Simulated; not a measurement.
Relaxed structure of H2O on the (001) surface of BN, one molecule per 49.0 Å² (the molecule's atoms stand last):

```
CELL_PARAMETERS angstrom
7.51931 0.00000 0.00000
-3.75966 6.51192 0.00000
0.00000 0.00000 22.87452
ATOMIC_POSITIONS crystal
B 0.22222 0.11111 0.34973
B 0.22222 0.44444 0.34973
B 0.22222 0.77778 0.34973
B 0.55556 0.11111 0.34973
B 0.55556 0.44444 0.34973
B 0.55556 0.77778 0.34973
B 0.88889 0.11111 0.34973
B 0.88889 0.44444 0.34973
B 0.88889 0.77778 0.34973
N 0.11111 0.22222 0.34973
N 0.11111 0.55556 0.34973
N 0.11111 0.88889 0.34973
N 0.44444 0.22222 0.34973
N 0.44444 0.55556 0.34973
N 0.44444 0.88889 0.34973
N 0.77778 0.22222 0.34973
N 0.77778 0.55556 0.34973
N 0.77778 0.88889 0.34973
B 0.11183 0.22476 0.49640
B 0.11209 0.55754 0.49621
B 0.11185 0.89046 0.49657
B 0.44624 0.22483 0.49638
B 0.44550 0.55765 0.49616
B 0.44560 0.89100 0.49633
B 0.77889 0.22446 0.49617
B 0.77877 0.55757 0.49611
B 0.77873 0.89101 0.49628
N 0.22329 0.11328 0.49769
N 0.22326 0.44659 0.49596
N 0.22327 0.77991 0.49646
N 0.55663 0.11326 0.49623
N 0.55667 0.44662 0.49579
N 0.55660 0.77989 0.49628
N 0.88991 0.11325 0.49615
N 0.88995 0.44659 0.49617
N 0.88994 0.77991 0.49633
O 0.28029 0.22008 0.63456
H 0.24574 0.14865 0.59720
H 0.26470 0.11643 0.66259
```

Method: DFT PBE+D3(BJ), scalar-relativistic, plane waves, PAW. Plane waves to 420 eV, a k mesh through Γ of 3×3×1 on the computed 39-atom cell and Gaussian smearing (0.05 eV); no spin polarisation. The cell repeats along c with a dipole correction in the vacuum.

The slab and the molecular layer are also computed alone at these places.

**Question.** How does the adsorption energy per molecule split into interaction and deformation?

**Answer.** E_ads = -0.154 eV: interaction of the rigid parts -0.150 eV, deformation of the slab +0.006 eV, deformation of the molecule with its lateral interactions -0.010 eV.

**Question.** How much charge moves across the plane at z = 12.52 Å, midway between slab and molecule?

**Answer.** No net charge (under 0.01 e); half the integral of |Δρ| is 0.07 e.

**Question.** How does the density difference (whole less rigid parts, positive where electrons gather), summed over the plane, run along c?

**Answer.** (z (Å), Δρ (e/Å)): (6.00, 0.000), (6.15, 0.000), (6.29, 0.000), (6.58, 0.000), (6.72, 0.000), (6.86, 0.000), (7.01, 0.000), (7.15, 0.000), (7.29, 0.000), (7.58, 0.000), (7.72, 0.000), (7.86, 0.000), (8.01, 0.000), (8.15, 0.000), (8.29, 0.000), (8.58, 0.000), (8.72, 0.000), (8.86, 0.000), (9.01, 0.000), (9.15, 0.000), (9.29, 0.000), (9.58, 0.000), (9.72, 0.001), (9.86, 0.001), (10.01, 0.001), (10.15, 0.001), (10.44, 0.000), (10.58, -0.001), (10.72, -0.002), (10.87, -0.002), (11.01, -0.002), (11.15, -0.001), (11.44, 0.004), (11.58, 0.001), (11.72, -0.004), (11.87, -0.007), (12.01, -0.008), (12.15, -0.008), (12.44, -0.004), (12.58, -0.002), (12.72, -0.001), (12.87, 0.000), (13.01, -0.001), (13.15, -0.003), (13.44, -0.009), (13.58, -0.010), (13.72, -0.008), (13.87, -0.003), (14.01, 0.006), (14.30, 0.013), (14.44, 0.001), (14.58, -0.006), (14.73, -0.002), (14.87, 0.005), (15.01, 0.007), (15.30, 0.008), (15.44, 0.007), (15.58, 0.005), (15.73, 0.004), (15.87, 0.003), (16.01, 0.002), (16.30, 0.001), (16.44, 0.001), (16.58, 0.000), (16.73, 0.000), (16.87, 0.000), (17.01, 0.000), (17.30, 0.000), (17.44, 0.000), (17.58, 0.000)

Wall time of the runs, where recorded: PBE+D3(BJ) cell relaxation (4 atoms), 2.4 s on 4 threads; PBE+D3(BJ) single point (3 runs, 3 to 39 atoms), 3.8 to 24 s each on 4 threads; PBE+D3(BJ) relaxation (5 runs, 3 to 39 atoms), 16 s to 13 min each on 1 to 4 threads. They ran on Arm Neoverse V2 or Intel Xeon Platinum 8488C (Sapphire Rapids), where recorded. Launch command of the longest: `dft run input.yaml --threads 4 --pin off --max-ram 10240MiB --backend cpu --events-out ev --progress --plain --runs-dir out`. This isn't a like-for-like benchmark. Some hosts were shared with other jobs. The program was a development build.
